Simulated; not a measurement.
# CrAgO2 (R-3m): further runs

Aim: see how the results for CrAgO2 move with the level of theory and the settings. Levels: LDA+U, PBE+U. Tasks: single point.

All numbers are computed with an electronic-structure code; they aren't measurements. Logs are shortened: lines on timing, memory, paths and dates and some standing lists are left out, and cuts for length are marked.

## (1) The structure

The structure is trigonal, space group R-3m (No. 166). Conventional cell: a = 2.985 Å, b = 2.985 Å, c = 18.510 Å, α = 90.00°, β = 90.00°, γ = 120.00°. Cr (site symmetry -3m) has 6 O at 2.00 Å as nearest neighbours. Ag (site symmetry -3m) has 2 O at 2.07 Å as nearest neighbours. Around O (site symmetry 3m) lie 3 Cr at 2.00 Å and 1 Ag at 2.07 Å.

## (2) Single point, LDA+U, collinear spin, random start

input.yaml reads:

```yaml
crystal:
  lattice:
    - [1.49250042, 0.86169552, 6.16999799]
    - [-1.49250042, 0.86169552, 6.16999799]
    - [0.0, -1.72339103, 6.16999799]
  atoms:
    - { symbol: Cr, position: [0.5, 0.5, 0.5], spin: 2.22 }
    - { symbol: Ag, position: [0.0, 0.0, 0.0] }
    - { symbol: O, position: [0.1119, 0.1119, 0.1119] }
    - { symbol: O, position: [0.8881, 0.8881, 0.8881] }
hamiltonian:
  xc: lda
  pseudopotentials: { kind: paw }
  hubbard:
    sites:
      - { species: Ag, l: d, u_eff: 7.0 }
      - { species: Cr, l: d, u_eff: 7.0 }
magnetization:
  spin_polarized: true
kpoints:
  mp_grid: { grid: [7, 7, 7] }
scf:
  occupations: { method: gaussian, width: 0.05 }
output:
  forces: true
  stress: true
  eigenvalues: true
```

Potentials or basis: built-in PAW.

On the command line:

```sh
> dft run input.yaml --threads 2 --pin off --max-ram 5632MiB --backend cpu --events-out ev --progress --plain --runs-dir out
```

The program printed:

```text
Warning: RAYON_NUM_THREADS=2 ignored (pool sized by the plan → 2); use --threads N
basis.fft_grid_basis auto: the FFT boxes are laid along the combinations [[1, 0, -1], [0, 1, -1], [0, 0, 1]] of the cell's own vectors, 2.985, 2.985 and 6.406 Å long. The dense box has 20×20×45 points. Along the cell's own vectors, as sized, it would have 45×45×45, 5.06 times as many. Of the 12 symmetry operations that the crystal satisfies within crystal.symmetry.tolerance (time reversal apart; of a slab, those that keep its plane) the dense box along the cell's own vectors carries 12, and the one as laid loses 8 of those. basis.fft_grid_basis: typed keeps the cell's own vectors: state it where this run's energies or levels are differenced outside the engine with another run's, or held beside a run that keeps those vectors.
Cr: projections on atomic orbitals take those of the free atom [Ne] 3s2 3p6 3d5 4s1, of charge +0.00 (hamiltonian.pseudopotentials.projection_atoms); the dataset's partial waves leave at most 7.0e-7 of an orbital's norm unspanned inside its sphere
Ag: projections on atomic orbitals take those of the free atom [Ar 3d10] 4s2 4p6 4d10 5s1, of charge +0.00 (hamiltonian.pseudopotentials.projection_atoms); the dataset's partial waves leave at most 1.2e-5 of an orbital's norm unspanned inside its sphere
O: projections on atomic orbitals take those of the free atom [He] 2s2 2p4, of charge +0.00 (hamiltonian.pseudopotentials.projection_atoms); the dataset's partial waves leave at most 1.9e-8 of an orbital's norm unspanned inside its sphere
Engine: dft, aarch64-unknown-linux-gnu
Pseudopotentials: kind: paw
Pseudopotential: Cr, paw, valence charge 14, recommended cutoff 420 eV (normal), Cr.paw
Pseudopotential: Ag, paw, valence charge 19, recommended cutoff 420 eV (normal), Ag.paw
Pseudopotential: O, paw, valence charge 6, recommended cutoff 420 eV (normal), O.paw
Functional definition: SPW92
  exchange = slater_x
  correlation = pw_c
Crystal: 4 atoms, lattice volume = 47.611 Å³
Basis set: ecut = 420 eV, 915 PW (Γ), FFT grids on a1−a3, a2−a3, a3
Bands: 29, of which v1, the nominal top of the filled ones, is band 23 counted from 1 (22 counted from 0)
Symmetry: 12 space group operations
Space group: R-3m (ITA 166), of the structure as read, at distance tolerance 3.6e-5 Å
Magnetic group: BNS 166.97 (UNI 1327), of the structure as read, at distance tolerance 3.6e-5 Å
k-points: 44 of 343
Non-local potential: Cr, projectors of the file, l = 0: 3, l = 1: 2, l = 2: 3, l = 3: 1
Non-local potential: Ag, projectors of the file, l = 0: 3, l = 1: 2, l = 2: 2, l = 3: 1
Non-local potential: O, projectors of the file, l = 0: 2, l = 1: 2, l = 2: 1
PAW form: soft (Blöchl's): semilocal exchange-correlation on the pseudo side does not see the compensation charge
PAW frozen core: Cr, regenerated for the run's functional, and the local potential with it (the file was generated under x = pbe(κ = 0.804, μ = 0.2195149727645171), c = pbe(β = 0.06672455060314922))
PAW frozen core: Ag, regenerated for the run's functional, and the local potential with it (the file was generated under x = pbe(κ = 0.804, μ = 0.2195149727645171), c = pbe(β = 0.06672455060314922))
PAW frozen core: O, regenerated for the run's functional, and the local potential with it (the file was generated under x = pbe(κ = 0.804, μ = 0.2195149727645171), c = pbe(β = 0.06672455060314922))
PAW one-centre angular grid: Cr, 590 points (default); XC on 64 Gauss nodes
PAW one-centre angular grid: Ag, 590 points (default); XC on 64 Gauss nodes
PAW one-centre angular grid: O, 110 points (default); XC on 64 Gauss nodes
Initial density: superposition of atomic densities (chi_scale 0.1, normalization cell, long waves kept (reshape's long-wave potential 0.55 eV rms))
Starting moments: Σ|m| = 2.22 μB on 1 of 4 sites
Initial wavefunctions: pseudopotential atomic-orbital guess
Functional: x = slater, c = lda
SCF iter   1: F=—  HF=-11885.336275 eV  |F-HF|=—  |Δ(HF+E_count)|=         —  Δρ=5.80e-2 (↑4.52e-2 ↓5.80e-2)  dr2=3.82e0  dr2_m=5.79e-1  M=2.924 μB ∫|m|=3.360 μB  β_m=1.00  ethr=3.10e-3  ⟨swp⟩=5.0  Hψ=8719  notcnv=0
preconditioner: auto → Kerker (q_TF=auto, 2.703 Å⁻¹)  [metal: Δε(μ)=0.026 eV  Ē_g=12.380 eV  σ=0.050 eV  W_gap=0.28  n_scr=16 (ndim 8)  ℏωp=29.0 eV  f_vac=0.000  D(μ)=1.52/eV (n_scr^D=4)]
spin=Collinear: Kerker preconditioning applied to the charge; magnetization (m = ρ↑ − ρ↓) channel mixes plain (no charge-response kernel on spin).
SCF iter   2: F=—  HF=-11886.068169 eV  |F-HF|=—  |Δ(HF+E_count)|=   7.32e-1  Δρ=2.57e-2 (↑2.20e-2 ↓2.57e-2)  dr2=1.46e0  dr2_m=3.14e-2  M=3.000 μB ∫|m|=3.525 μB  β_m=1.00  ethr=3.10e-3  ⟨swp⟩=2.0  Hψ=3728  notcnv=0  defer=97
preconditioner: auto → none  [insulator: Δε(μ)=0.479 eV  Ē_g=12.421 eV  σ=0.050 eV  W_gap=1.00  n_scr=16 (ndim 8)  ℏωp=29.0 eV  f_vac=0.000  D(μ)=0.00/eV (n_scr^D=0)  ε∞_Penn≈6.4]
SCF iter   3: F=—  HF=-11886.487376 eV  |F-HF|=—  |Δ(HF+E_count)|=   4.19e-1  Δρ=9.21e-3 (↑9.21e-3 ↓8.43e-3)  dr2=1.68e-1  dr2_m=8.56e-3  M=3.000 μB ∫|m|=3.558 μB  β_m=1.00  ethr=3.10e-3  ⟨swp⟩=2.2  Hψ=3552  notcnv=0  defer=98
SCF iter   4: F=—  HF=-11886.803279 eV  |F-HF|=—  |Δ(HF+E_count)|=   3.16e-1  Δρ=4.64e-3 (↑4.64e-3 ↓3.89e-3)  dr2=3.08e-2  dr2_m=4.95e-4  M=3.000 μB ∫|m|=3.553 μB  β_m=1.00  ethr=3.73e-4  ⟨swp⟩=2.5  Hψ=4452  notcnv=0  defer=106
SCF iter   5: F=—  HF=-11887.004772 eV  |F-HF|=—  |Δ(HF+E_count)|=   2.01e-1  Δρ=3.52e-3 (↑3.52e-3 ↓1.70e-3)  dr2=9.74e-3  dr2_m=8.08e-4  M=3.000 μB ∫|m|=3.516 μB  β_m=0.30  ethr=6.85e-5  ⟨swp⟩=2.9  Hψ=4603  notcnv=0  defer=105
Mixer restart at iter 5: flushing history
spin-set hold released at iteration 5 (site moments contracting): the magnetisation degrees of freedom join the quasi-Newton model from the next iteration; the mixer history was flushed
SCF iter   6: F=—  HF=-11887.116486 eV  |F-HF|=—  |Δ(HF+E_count)|=   1.12e-1  Δρ=2.42e-3 (↑2.42e-3 ↓1.30e-3)  dr2=2.51e-3  dr2_m=8.26e-4  M=3.000 μB ∫|m|=3.500 μB  β_m=0.65  ethr=2.16e-5  ⟨swp⟩=2.0  Hψ=3978  notcnv=0  defer=105
SCF iter   7: F=—  HF=-11887.251465 eV  |F-HF|=—  |Δ(HF+E_count)|=   1.35e-1  Δρ=6.40e-3 (↑6.40e-3 ↓3.01e-3)  dr2=3.84e-2  dr2_m=1.88e-3  M=3.000 μB ∫|m|=3.421 μB  β_m=0.50  ethr=5.58e-6  ⟨swp⟩=2.3  Hψ=4942  notcnv=0  defer=105
SCF iter   8: F=—  HF=-11887.243913 eV  |F-HF|=—  |Δ(HF+E_count)|=   7.55e-3  Δρ=1.60e-3 (↑1.08e-3 ↓1.60e-3)  dr2=3.82e-4  dr2_m=6.89e-4  M=3.000 μB ∫|m|=3.425 μB  β_m=0.67  ethr=5.58e-6  ⟨swp⟩=2.0  Hψ=5557  notcnv=0  defer=107
SCF iter   9: F=—  HF=-11887.245785 eV  |F-HF|=—  |Δ(HF+E_count)|=   1.87e-3  Δρ=2.26e-3 (↑2.26e-3 ↓4.50e-4)  dr2=3.27e-3  dr2_m=6.51e-4  M=3.000 μB ∫|m|=3.400 μB  β_m=0.64  ethr=8.50e-7  ⟨swp⟩=2.1  Hψ=4735  notcnv=0  defer=107  recentre
SCF iter  10: F=—  HF=-11887.245793 eV  |F-HF|=—  |Δ(HF+E_count)|=   7.74e-6  Δρ=4.67e-4 (↑4.33e-4 ↓4.67e-4)  dr2=2.11e-4  dr2_m=4.36e-5  M=3.000 μB ∫|m|=3.384 μB  β_m=0.61  ethr=8.50e-7  ⟨swp⟩=2.1  Hψ=4748  notcnv=0  defer=107
SCF iter  11: F=—  HF=-11887.245793 eV  |F-HF|=—  |Δ(HF+E_count)|=   1.50e-7  Δρ=1.77e-4 (↑1.77e-4 ↓1.55e-4)  dr2=2.18e-5  dr2_m=6.10e-6  M=3.000 μB ∫|m|=3.376 μB  β_m=0.59  ethr=4.69e-7  ⟨swp⟩=2.0  Hψ=4249  notcnv=0  defer=107
SCF iter  12: F=—  HF=-11887.245789 eV  |F-HF|=—  |Δ(HF+E_count)|=   3.39e-6  Δρ=6.62e-5 (↑6.41e-5 ↓6.62e-5)  dr2=1.47e-6  dr2_m=1.38e-6  M=3.000 μB ∫|m|=3.375 μB  β_m=0.69  ethr=4.85e-8  ⟨swp⟩=2.0  Hψ=4195  notcnv=0  defer=107
SCF iter  13: F=—  HF=-11887.245791 eV  |F-HF|=—  |Δ(HF+E_count)|=   1.20e-6  Δρ=2.22e-5 (↑2.22e-5 ↓8.56e-6)  dr2=2.01e-7  dr2_m=5.89e-8  M=3.000 μB ∫|m|=3.374 μB  β_m=0.66  ethr=3.27e-9  ⟨swp⟩=2.0  Hψ=4242  notcnv=0  defer=107
SCF iter  14: F=-11887.245791 eV  HF=-11887.245791 eV  |F-HF|=2.90e-8  |Δ(HF+E_count)|=   6.48e-8  Δρ=7.11e-6 (↑7.11e-6 ↓4.43e-6)  dr2=8.24e-9  dr2_m=1.16e-8  M=3.000 μB ∫|m|=3.374 μB  ethr=2.22e-10  ⟨swp⟩=9.6  Hψ=10094  notcnv=0
SCF 1 converged in 14 iterations: F = -11887.245791 eV  dr2 = 8.24e-9
Symmetry: 6 space group operations
k-points: 60 of 343
Initial density: read from a saved state, or passed on in memory by an earlier SCF of this step, an earlier step, the calling program or the single point that the run made first
Starting moments: Σ|m| = 2.22 μB on 1 of 4 sites; this step starts from the density that it was given
Initial wavefunctions: those read from a saved state, or passed on in memory by an earlier step or the calling program
iter 1 solved again at ethr=1.83e-11 eV; its pass at ethr=2.22e-6 eV (dr2=8.24e-9 eV) is discarded
SCF iter   1: F=—  HF=-11887.245791 eV  |F-HF|=—  |Δ(HF+E_count)|=         —  Δρ=7.11e-6 (↑7.11e-6 ↓4.43e-6)  dr2=8.24e-9  dr2_m=1.16e-8  M=3.000 μB ∫|m|=3.374 μB  ethr=1.83e-11  ⟨swp⟩=1.0  Hψ=16089  notcnv=0
preconditioner: auto → none  [insulator: Δε(μ)=2.284 eV  Ē_g=12.332 eV  σ=0.050 eV  W_gap=1.00  n_scr=16 (ndim 8)  ℏωp=29.0 eV  f_vac=0.010  D(μ)=0.00/eV (n_scr^D=0)  ε∞_Penn≈6.5]
an SCF along what the orbitals of the run's state read of its open shells (or to have them read: on a GPU, or by another smearing), with 6 of the crystal's symmetry operations given up (60 k-points in place of 44), reached no lower state that the run goes on to. This is no proof of a minimum
SCF converged after 14 iterations
Magnetization: 3.0000 μB (24.0000 up, 21.0000 down)
Absolute magnetization: 3.3760 μB (∫|ρ↑−ρ↓|, with the PAW one-centre terms)
Spin contamination: 0.0575 ħ² per cell (⟨S²⟩ above its minimum at these occupations)
Per-site moments (μB) at R_I (Å): [(2.5628396453048503, 0.8247655154434268), (-0.0002665465057722991, 0.8543981841627376), (-0.08302948151168713, 0.8247655154434268), (-0.08302948151168736, 0.8247655154434268)]
Free energy (F): -11887.245791 eV
Harris-Foulkes:  -11887.245791 eV  (|F-HF|=2.90e-8)
Internal energy: -11887.245791 eV  (E = F + TS)
E sigma→0 (E₀):  -11887.245791 eV
Fermi energy:    12.047899 eV
--- Per-component energies (eV) ---
  E_band       = -556.740263
  E_kinetic    = 1216.500074
  E_local      = -4620.404192  (includes V_loc(G=0)·N_el)
  E_nonlocal   = 273.198566
  E_hartree    = 1969.112152
  E_xc         = -464.655775
  E_vxc        = -595.480764  (∫ρ·V_xc dr)
  E_hubbard    = 3.998467  (on-site DFT+U / exact-exchange correction)
  E_vhub       = -41.347132  (the Hubbard potential's part of the band-sum identity)
  E_paw        = -5207.016959  (= ΣΔE_a)
  E_vpaw       = -727.436681  (= ΣTr[D̂ρ^β])
  E_aug_tail   = 0.005550  (compensation charges beyond the density's cutoff)
  E_ewald      = -5059.267449
  E_core_change = 1.283775  (= ΣΔE_core)
  E_smearing   = -0.000000  (= −TS)
  E_closure    = -0.000000  (closes the sum)
  Σ components = -11887.245791   (vs F -11887.245791, Δ=0.00e0)
--- Forces (eV/Å), atoms counted from 1 ---
  atom   1  Cr     0.00000000     0.00000000     0.00000000
  atom   2  Ag     0.00000000     0.00000000    -0.00000000
  atom   3  O      0.00000000     0.00000000     0.69536726
  atom   4  O     -0.00000000    -0.00000000    -0.69536726
  max |Σ_I F_I| component: 2.22e-16 eV/Å
--- Stress (GPa, compression-positive) ---
       -2.069894       0.000000       0.000000
        0.000000      -2.069894       0.000000
        0.000000       0.000000      -0.836313
  P = ⅓ Tr σ = -1.6587 GPa (-16.587 kbar)
--- Band table (eV; the first three rows and the last of 88) ---
  k-point 0 ↑: bands = ["-78.2403", "-60.6666", "-41.7992", "-41.7992", "-41.7837", "-32.2771", "-32.2477", "-32.2477", "-7.0802", "-5.3668", "3.1694", "5.1569", "5.3338", "5.3338", "5.6981", "5.6981", "6.5029", "6.5029", "8.7529", "8.7529", "8.9511", "9.1985", "10.2039", "10.2039", "13.5941", "15.4221", "15.4221", "18.1786", "20.3786"]
  k-point 1 ↑: bands = ["-78.2378", "-60.6587", "-41.8164", "-41.8036", "-41.7820", "-32.2820", "-32.2715", "-32.2552", "-6.8642", "-5.3646", "3.4325", "5.1083", "5.1706", "5.5556", "5.5790", "5.7573", "6.1997", "6.6469", "8.3747", "8.4179", "9.1648", "9.4766", "9.9350", "10.3902", "13.9209", "14.9667", "15.3394", "18.9953", "20.9477"]
  k-point 2 ↑: bands = ["-78.2333", "-60.6474", "-41.8542", "-41.8132", "-41.7777", "-32.3562", "-32.2717", "-32.2586", "-6.3450", "-5.3812", "4.0303", "4.4202", "4.7274", "5.4013", "5.7703", "6.1778", "6.2887", "7.0954", "7.9170", "7.9427", "9.5137", "9.5878", "9.9224", "10.3204", "14.1690", "14.7931", "15.2419", "20.5771", "21.6978"]
  k-point 43 ↓: bands = ["-78.2351", "-57.5815", "-41.8167", "-41.8041", "-41.7836", "-29.3224", "-29.2925", "-29.2415", "-6.6135", "-5.6697", "4.8983", "5.2327", "5.5876", "5.6708", "5.9758", "6.7928", "6.8940", "8.2384", "8.7012", "9.7905", "10.2338", "14.5185", "16.4659", "16.8244", "17.1331", "17.5464", "17.6102", "18.1861", "22.1057"]
Occupation matrices written to <dir>
```

Wall time 8.9 s (2 threads of Arm Neoverse V2, shared host); peak memory 0.58 GiB.

Results:

- Free energy: -11887.2458 eV
- Pressure: -1.7 GPa
- Largest force: 0.695 eV/Å
- Band gap on the k mesh: 2.28 eV, indirect (least direct gap 2.93 eV)
- Net moment: 3.00 μB per cell
- Absolute moment: 3.38 μB per cell
- Site moments: Cr +2.56; Ag -0.00; O -0.08 μB

Forces on the atoms (eV/Å):
```
Cr   0.000  0.000  0.000
Ag   0.000  0.000  0.000
O    0.000  0.000  0.695
O    0.000  0.000 -0.695
```

Eigenvalues of the final occupation matrices:
```csv
site,spin,trace,eigenvalues
site 1,1,3.66,0.35 0.35 0.99 0.99 0.99
site 1,2,0.60,0.05 0.07 0.07 0.21 0.21
site 2,1,4.92,0.93 0.99 0.99 1.00 1.00
site 2,2,4.92,0.93 0.99 0.99 1.00 1.00
```

Caveat: the magnetic or orbital state may not be the lowest; odd divisions of the mesh miss points on the zone boundary, where band edges often lie, so the gap on the mesh can be too wide; the pressure holds a Pulay correction of +0.8 GPa for the finite cutoff; a cell with one magnetic atom can't hold antiferromagnetic order, which such compounds often take; the PAW data sets come from PBE, with cores solved anew for the run's functional, which leaves a small shift of forces and pressure. The state reached can hang on the start; a lower one may exist.

## (3) Single point, LDA+U, collinear spin, ferromagnetic start

Changes to input.yaml since step 2:

```diff
@@ -6,3 +6,3 @@
   atoms:
-    - { symbol: Cr, position: [0.5, 0.5, 0.5], spin: 2.22 }
+    - { symbol: Cr, position: [0.5, 0.5, 0.5], spin: 3.0 }
     - { symbol: Ag, position: [0.0, 0.0, 0.0] }
@@ -15,6 +15,8 @@
     sites:
-      - { species: Ag, l: d, u_eff: 7.0 }
-      - { species: Cr, l: d, u_eff: 7.0 }
+      - { species: Ag, l: d, u_eff: 6.0 }
+      - { species: Cr, l: d, u_eff: 6.0 }
 magnetization:
   spin_polarized: true
+  initial_magnetization: 3.0
+  spin_locking: { lock_magnetization: hard }
 kpoints:
```

Potentials or basis: built-in PAW.

On the command line:

```sh
> dft run input.yaml --threads 2 --pin off --max-ram 5632MiB --backend cpu --events-out ev --progress --plain --runs-dir out
```

Run time: 6.4 s. Hardware: 2 threads of Arm Neoverse V2, shared host; peak memory 0.45 GiB.

It converged, with:

- Free energy: -11887.8257 eV
- Pressure: -2.8 GPa
- Largest force: 0.694 eV/Å
- Net moment: 3.00 μB per cell
- Absolute moment: 3.33 μB per cell
- Site moments: Cr +2.54; Ag +0.00; O -0.07 μB

Forces on the atoms (eV/Å):
```
Cr   0.000  0.000  0.000
Ag   0.000  0.000  0.000
O    0.000  0.000  0.694
O    0.000  0.000 -0.694
```

Stress tensor (GPa, compression positive):
```
-3.11  0.00  0.00
 0.00 -3.11  0.00
 0.00  0.00 -2.24
```

Eigenvalues of the final occupation matrices:
```
  site  spin  trace               eigenvalues
site 1     1   3.66  0.35 0.35 0.99 0.99 0.99
site 1     2   0.63  0.06 0.07 0.07 0.21 0.21
site 2     1   4.91  0.93 0.99 0.99 1.00 1.00
site 2     2   4.91  0.93 0.99 0.99 1.00 1.00
```

Caveat: the magnetic or orbital state may not be the lowest; the pressure holds a Pulay correction of +0.8 GPa for the finite cutoff; the total moment is fixed, so each spin has its own Fermi level; a cell with one magnetic atom can't hold antiferromagnetic order, which such compounds often take; the PAW data sets come from PBE, with cores solved anew for the run's functional, which leaves a small shift of forces and pressure; the thresholds are loose for stress. The state reached can hang on the start; a lower one may exist.

## (4) Single point, PBE+U, collinear spin, random start

input.yaml reads:

```yaml
crystal:
  lattice:
    - [1.49250042, 0.86169552, 6.16999799]
    - [-1.49250042, 0.86169552, 6.16999799]
    - [0.0, -1.72339103, 6.16999799]
  atoms:
    - { symbol: Cr, position: [0.5, 0.5, 0.5], spin: 2.3 }
    - { symbol: Ag, position: [0.0, 0.0, 0.0] }
    - { symbol: O, position: [0.1119, 0.1119, 0.1119] }
    - { symbol: O, position: [0.8881, 0.8881, 0.8881] }
hamiltonian:
  xc: pbe
  pseudopotentials: { kind: paw }
  hubbard:
    sites:
      - { species: Ag, l: d, u_eff: 5.0 }
      - { species: Cr, l: d, u_eff: 5.0 }
magnetization:
  spin_polarized: true
kpoints:
  mp_grid: { grid: [7, 7, 7] }
scf:
  occupations: { method: gaussian, width: 0.05 }
output:
  forces: true
  stress: true
  eigenvalues: true
  write_density: true
  write_potential: true
  elf: true
  volumetric_format: npy
```

On the command line:

```sh
> dft run input.yaml --threads 2 --pin off --max-ram 5632MiB --backend cpu --events-out ev --progress --plain --runs-dir out
```

Wall time 8 s (2 threads of Arm Neoverse V2, shared host); peak memory 0.46 GiB.

The run converged. Its results:

* Free energy: -12100.2819 eV
* Pressure: 9.7 GPa
* Largest force: 0.569 eV/Å
* Band gap on the k mesh: 2.10 eV, indirect (least direct gap 2.76 eV)
* Net moment: 3.00 μB per cell
* Absolute moment: 3.26 μB per cell
* Site moments: Cr +2.52; Ag +0.00; O -0.05 μB

Forces in eV/Å, atoms in the order of the input:
```
Cr   0.000  0.000  0.000
Ag   0.000  0.000  0.000
O    0.000  0.000  0.569
O    0.000  0.000 -0.569
```

Stress tensor (GPa, compression positive):
```
 8.40  0.00  0.00
 0.00  8.40  0.00
 0.00  0.00 12.43
```

Levels at points of the mesh, in eV from the valence-band top:
Spin up:
| k point | band 20 | band 21 | band 22 | band 23 | band 24 | band 25 | band 26 | band 27 | band 28 | band 29 |
| --- | --- | --- | --- | --- | --- | --- | --- | --- | --- | --- |
| (0.00, 0.00, 0.00) | -1.98 | -1.98 | -1.49 | -1.02 | -1.02 | 2.51 | 4.40 | 4.40 | 7.10 | 9.29 |
Spin down:
```
           k point  band 17  band 18  band 19  band 20  band 21  band 22  band 23  band 24  band 25  band 26
(0.00, 0.00, 0.00)    -2.71    -2.71    -2.28    -1.11    -1.11     2.10     4.94     4.94     5.62     6.24
```

Eigenvalues of the final occupation matrices:
| site | spin | trace | eigenvalues |
| --- | --- | --- | --- |
| site 1 | 1 | 3.63 | 0.33 0.33 0.99 0.99 0.99 |
| site 1 | 2 | 0.65 | 0.06 0.07 0.07 0.22 0.22 |
| site 2 | 1 | 4.91 | 0.93 0.99 0.99 1.00 1.00 |
| site 2 | 2 | 4.91 | 0.93 0.99 0.99 1.00 1.00 |

Caveat: the magnetic or orbital state may not be the lowest; odd divisions of the mesh miss points on the zone boundary, where band edges often lie, so the gap on the mesh can be too wide; the pressure holds a Pulay correction of +0.6 GPa for the finite cutoff; a cell with one magnetic atom can't hold antiferromagnetic order, which such compounds often take. A k mesh can miss the band edges.

(Continued in part 2 of 2.)
